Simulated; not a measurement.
# Hf2Au: pressure against volume

The task here is to estimate one member of a computed series from the others.

Computed with an electronic-structure code (DFT PBEsol, scalar-relativistic, unless a step's input says otherwise).

4 further runs of the same task are left out: 4 that didn't finish.

### The starting structure

It takes space group I4/mmm (No. 139, tetragonal). Conventional cell: a = 3.231 Å, b = 3.231 Å, c = 11.606 Å, α = 90.00°, β = 90.00°, γ = 90.00°. Hf (site symmetry 4mm) is surrounded by 4 Au at 2.94 Å and 8 Hf at 3.10 to 3.23 Å. Au (site symmetry 4/mmm) has 8 Hf at 2.94 Å and 4 Au at 3.23 Å in its first shell of neighbours.

Coordinates:

```cif
data_structure
_symmetry_space_group_name_H-M 'I4/mmm'
_symmetry_Int_Tables_number 139
_cell_length_a 3.2309
_cell_length_b 3.2309
_cell_length_c 11.6057
_cell_angle_alpha 90.000
_cell_angle_beta 90.000
_cell_angle_gamma 90.000
_cell_volume 121.15
loop_
_atom_site_label
_atom_site_type_symbol
_atom_site_symmetry_multiplicity
_atom_site_Wyckoff_symbol
_atom_site_fract_x
_atom_site_fract_y
_atom_site_fract_z
_atom_site_occupancy
Hf1 Hf 4 e 0.00000 0.00000 0.34000 1
Au1 Au 2 a 0.00000 0.00000 0.00000 1
```

The file gives the conventional cell by its symmetry; the runs use the cell typed in the input.

Atoms are numbered in the order of the input: Hf1, Hf2, Au3.

Set-up of the first run:

input.yaml reads:

```yaml
crystal:
  lattice:
    - [-1.5936169182, 1.5936169182, 5.7244234942]
    - [1.5936169182, -1.5936169182, 5.7244234942]
    - [1.5936169182, 1.5936169182, -5.7244234942]
  atoms:
    - { symbol: Hf, position: [0.34, 0.34, 0.0] }
    - { symbol: Hf, position: [0.66, 0.66, 0.0] }
    - { symbol: Au, position: [0.0, 0.0, 0.0] }
kpoints:
  mp_grid: { grid: [14, 14, 14] }
  band_path:
    path:
      - [0.0, 0.0, 0.0]
      - [0.0, 0.0, 0.5]
      - [0.25, 0.25, 0.25]
      - [0.0, 0.5, 0.0]
      - [0.0, 0.0, 0.0]
      - [0.5, 0.5, -0.5]
      - [0.2693751182, 0.7306248818, -0.2693751182]
      - [-0.2693751182, 0.2693751182, 0.2693751182]
      - [0.0, 0.0, 0.0]
    npoints: 5
scf:
  occupations: { method: fermi_dirac, width: 0.05 }
hamiltonian:
  xc: pbesol
  pseudopotentials: { kind: all_electron, lapw: { basis_error: 0.0005 } }
output:
  forces: true
  stress: true
  eigenvalues: true
```

Started as:

```console
$ dft run input.yaml --threads 1 --pin off --max-ram 4096MiB --backend cpu --events-out ev --progress --plain --runs-dir out
```

Among the steps run: Volume × 0.96, LAPW; Volume × 0.96, PAW; Volume × 0.99, LAPW; Volume × 0.99, PAW; Volume × 1.02, LAPW; Volume × 1.02, PAW; Volume × 1.06, LAPW; Volume × 1.06, PAW.

One of the session's tables, all rows but one given; the rest of the session is left out.

It belongs to the step «The equation of state». 

| method | volume (Å³/atom) | F above the lowest (meV/atom) | largest force (eV/Å) |
| --- | --- | --- | --- |
| LAPW | 19.384 | 4.7 | 0.440 |
| LAPW | 19.990 | 0.0 | 0.396 |
| LAPW | 20.595 | 11.7 | 0.365 |
| LAPW | 21.403 | 48.5 | 0.337 |
| PAW | 19.384 | 4.6 | 0.442 |
| PAW | 19.990 | 0.0 | 0.399 |
| PAW | 20.595 | 11.7 | 0.367 |
| PAW | 21.403 | ? | ? |

**Question.** Estimate the row for PAW, 21.403.

**Answer.** F above the lowest (meV/atom): 48.6; largest force (eV/Å): 0.339. In the column «F above the lowest (meV/atom)» it is the highest.

To keep in mind: Warnings in the runs' records: gradients without spin orbit.

Timing: 8 timed runs behind this (inputs of 3 atoms) took 27 s to 6.8 min of wall time each (median 3.3 min), on one thread of Arm Neoverse V2. The hosts were shared, so the times are rough. The program was a development build.
